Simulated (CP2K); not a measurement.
Wanted: the native input for a CP2K 2026.2 run.

| Quantity | Value |
| --- | --- |
| Task | single point |
| Functional | PBEsol |
| Potentials or basis | POTENTIAL_UZH Ta GTH-PBE-q13, O GTH-PBE-q6; DZVP-MOLOPT-PBE-GTH basis |
| Density cutoff | 11565 eV |
| k mesh | 6 × 5 × 3 |
| Occupations | fermi-dirac, width 0.05 eV |
| Spin | no spin polarisation |
| SCF solver | diagonalisation with k points |
| Quickstep method | GPW |
| EPS_DEFAULT | 1.0E-10 |
| EPS_SCF | 1.0E-6 |
| MAX_SCF | 100 |
| SCF_GUESS | ATOMIC |
| k points reduced by the point group | yes |
| Mesh centred on Gamma | yes |
| CHOLESKY | OFF |
| EPS_EIGVAL | 1.0E-7 |
| MIXING METHOD | BROYDEN_MIXING |
| MIXING ALPHA | 0.4 |
| NBUFFER | 8 |
| NGRIDS | 5 |
| Basis sets | Ta DZVP-MOLOPT-PBE-GTH-q13, O DZVP-MOLOPT-PBE-GTH-q6 |
| Potentials | Ta GTH-PBE-q13 of POTENTIAL_UZH, O GTH-PBE-q6 of POTENTIAL_UZH |
| ADDED_MOS | [26] |
| REL_CUTOFF (Ry) | 60 Ry |
| MIXING BETA (1/bohr) | 1.5 1/bohr |
| CUTOFF of the grids | 850 Ry |

Ta2O5:

```
Ta O
1.0
     3.40078    0.00000    0.00000
    -0.00806    3.86025    0.00000
    -0.69986   -0.10829    8.18171
Ta O
2 5
Direct
  0.51129 0.99623 0.53826
  0.90726 0.00856 0.98015
  0.58029 0.00034 0.77399
  0.98289 0.98619 0.43012
  0.47247 0.00858 0.10143
  0.49368 0.49348 0.54791
  0.99212 0.50661 0.95813
```

The cell comes from a database or a generator and needn't be the stable form of this composition.

The input as run:

ta2o5_scf.inp

```
&GLOBAL
  PROJECT ta2o5_scf
  RUN_TYPE ENERGY_FORCE
  PRINT_LEVEL LOW
&END GLOBAL
&FORCE_EVAL
  METHOD QS
  STRESS_TENSOR ANALYTICAL
  &DFT
    BASIS_SET_FILE_NAME BASIS_MOLOPT_UZH
    POTENTIAL_FILE_NAME POTENTIAL_UZH
    &MGRID
      CUTOFF 850
      REL_CUTOFF 60
      NGRIDS 5
    &END MGRID
    &QS
      METHOD GPW
      EPS_DEFAULT 1.0E-10
    &END QS
    &KPOINTS
      SCHEME MONKHORST-PACK 6 5 3
      GAMMA_CENTERED T
      SYMMETRY T
      SYMMETRY_BACKEND SPGLIB
    &END KPOINTS
    &SCF
      SCF_GUESS ATOMIC
      EPS_SCF 1.0E-6
      MAX_SCF 100
      ADDED_MOS 26
      CHOLESKY OFF
      EPS_EIGVAL 1.0E-7
      &DIAGONALIZATION ON
        ALGORITHM STANDARD
      &END DIAGONALIZATION
      &MIXING ON
        METHOD BROYDEN_MIXING
        ALPHA 0.4
        BETA 1.5
        NBUFFER 8
      &END MIXING
      &SMEAR ON
        METHOD FERMI_DIRAC
        ELECTRONIC_TEMPERATURE [K] 580.226
      &END SMEAR
    &END SCF
    &XC
      &XC_FUNCTIONAL
        &GGA_X_PBE_SOL
        &END GGA_X_PBE_SOL
        &GGA_C_PBE_SOL
        &END GGA_C_PBE_SOL
      &END XC_FUNCTIONAL
    &END XC
    &PRINT
      &KPOINTS ON
      &END KPOINTS
      &MULLIKEN ON
      &END MULLIKEN
      &MO ON
        ENERGIES T
        OCCUPATION_NUMBERS T
        &EACH
          QS_SCF 0
        &END EACH
        ADD_LAST NUMERIC
      &END MO
      &E_DENSITY_CUBE ON
        STRIDE 2
      &END E_DENSITY_CUBE
      &V_HARTREE_CUBE ON
        STRIDE 2
      &END V_HARTREE_CUBE
      &ELF_CUBE ON
        STRIDE 2
      &END ELF_CUBE
    &END PRINT
  &END DFT
  &SUBSYS
    &CELL
      A 3.4007806779 0.0000000000 0.0000000000
      B -0.0080609508 3.8602487442 0.0000000000
      C -0.6998625593 -0.1082902230 8.1817118196
      PERIODIC XYZ
    &END CELL
    &COORD
      SCALED
      Ta  0.5112870000 0.9962310000 0.5382610000
      Ta  0.9072620000 0.0085620000 0.9801510000
      O   0.5802890000 0.0003440000 0.7739940000
      O   0.9828890000 0.9861870000 0.4301210000
      O   0.4724740000 0.0085800000 0.1014310000
      O   0.4936770000 0.4934820000 0.5479100000
      O   0.9921220000 0.5066140000 0.9581320000
    &END COORD
    &KIND Ta
      BASIS_SET DZVP-MOLOPT-PBE-GTH-q13
      POTENTIAL GTH-PBE-q13
    &END KIND
    &KIND O
      BASIS_SET DZVP-MOLOPT-PBE-GTH-q6
      POTENTIAL GTH-PBE-q6
    &END KIND
    &PRINT
      &ATOMIC_COORDINATES ON
      &END ATOMIC_COORDINATES
      &CELL ON
      &END CELL
    &END PRINT
  &END SUBSYS
  &PRINT
    &FORCES ON
    &END FORCES
    &STRESS_TENSOR ON
    &END STRESS_TENSOR
  &END PRINT
&END FORCE_EVAL
```

Potentials or basis: POTENTIAL_UZH Ta GTH-PBE-q13, O GTH-PBE-q6; DZVP-MOLOPT-PBE-GTH basis.

Command:

```bash
$ OMP_NUM_THREADS=1 cp2k.psmp -i ta2o5_scf.inp -o ta2o5_scf.out
```

Results of the run:

```
Pressure               : -7.7 GPa
Largest force          : 0.635 eV/Å
Band gap on the k mesh : 2.54 eV, indirect (least direct gap 2.94 eV)
Mulliken charges       : Ta +1.32, +1.40; O -0.54, -0.51, -0.56, -0.57 e
```

Caveat: Mulliken charges move with the basis; the potentials were made for another functional, which shifts forces and pressure; spin-orbit coupling is left out, which moves the levels of the heavy elements; an odd mesh through Γ misses points on the zone boundary, where band edges often lie; the basis of atomic orbitals isn't converged, which shifts pressures, moduli and gaps.

It took 89 s on 1 thread of Arm Neoverse V2, on a shared host, peak memory 0.69 GiB.
